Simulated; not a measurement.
Ac:

```
Ac
1.0
     0.00000    2.65550    2.65550
     2.65550    0.00000    2.65550
     2.65550    2.65550    0.00000
Ac
1
Direct
  0.00000 0.00000 0.00000
```

Base run:

* Program: an electronic-structure code
* Functional: PBEsol
* Potentials or basis: all-electron LAPW, scalar-relativistic
* Cutoff: 115 eV
* Density cutoff: 461 eV
* Basis error allowed: 0.001 eV/atom
* k mesh: 9 × 9 × 9
* Occupations: fermi-dirac, width 0.05 eV
* Spin: no spin polarisation

Its results: pressure 3.8 GPa.

**Question.** The run is repeated on the same cell with these changes: k mesh from 9 × 9 × 9 to 7 × 7 × 7. What comes out?

**Answer.** Pressure 3.3 GPa.

Caveats: the k mesh is thin for a metal, which can move the energy by tens of meV per atom (some runs).

Not every run made on this cell is shown here.

Run times: of two timed runs behind this (PBEsol band structure), the shorter needed 2.5 s of wall time and the longer 3 s, on 2 threads of AMD EPYC 7R43 (Zen 3) or Arm Neoverse V1. The hosts were shared, so the times are rough. The program was a development build.
